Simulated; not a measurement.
Relaxed bulk Si:

```yaml
crystal:
  lattice:
    - [0.00000, 2.73488, 2.73488]
    - [2.73488, 0.00000, 2.73488]
    - [2.73488, 2.73488, 0.00000]
  atoms:
    - { symbol: Si, position: [0.50000, 0.50000, 0.50000] }
    - { symbol: Si, position: [0.75000, 0.75000, 0.75000] }
```

Miller indices refer to the conventional cell of Fd-3m (No. 227), a = 5.470 Å, b = 5.470 Å, c = 5.470 Å, α = 90.00°, β = 90.00°, γ = 90.00°. The bulk's gap is 0.61 eV.

The (100) slab of 10 planes, 12.3 Å thick with 15 Å of vacuum as cut; outer planes Si (top) and Si (bottom).

Method: DFT PBE, scalar-relativistic, plane waves, PAW. Settings: cutoff 420 eV, Γ-centred mesh 7×7×1 on the computed 10-atom cell, Gaussian smearing of 0.05 eV; no spin polarisation. The cell repeats along c with a dipole correction in the vacuum.

This cut of an insulator is polar or leaves open shells, so the slab is metallic here; real surfaces compensate by reconstruction or adsorbates.

With the atoms at the bulk's places:

For the slab as cut, the surface energy (mean of both faces) is 2.15 J/m² and the gap of the slab on the mesh is none (metal or semimetal). The work function is 5.46 eV.

Problem. What changes when all atoms relax within this surface cell and its symmetry?

Solution. The energy falls by 0.001 J/m² a face, and the largest move is 0.03 Å.

- Surface energy (mean of both faces): 2.15 J/m²
- Gap of the slab on the mesh: none (metal or semimetal)
- Work function: 5.45 eV

```
plane (bottom to top) atoms spacing to next, bulk (Å) relaxed (Å) change (%)
                    1     Si                      1.367        1.354        -1.0
                    2     Si                      1.367        1.364        -0.2
                    3     Si                      1.367        1.356        -0.8
                    4     Si                      1.367        1.370        +0.2
                    5     Si                      1.367        1.365        -0.2
                    6     Si                      1.367        1.370        +0.2
                    7     Si                      1.367        1.356        -0.8
                    8     Si                      1.367        1.364        -0.2
                    9     Si                      1.367        1.354        -1.0
                   10     Si
```

Gaps are read on the k points sampled, so a band crossing between them can be missed.

Wall-clock times, where recorded: PBE cell relaxation (2 atoms), 8.6 s on one thread; PBE single point (2 runs, 2 to 10 atoms), 8.2 to 26 s each on 1 to 4 threads; PBE relaxation (10 atoms), 66 s on one thread. They ran on various Arm Neoverse and Intel Xeon processors. Launch command of the longest: `dft run input.yaml --threads 1 --pin off --max-ram 2560MiB --backend cpu --events-out ev --progress --plain --runs-dir out`. Each time covers all that its run computed. The hosts were shared with other jobs. The program was a development build.
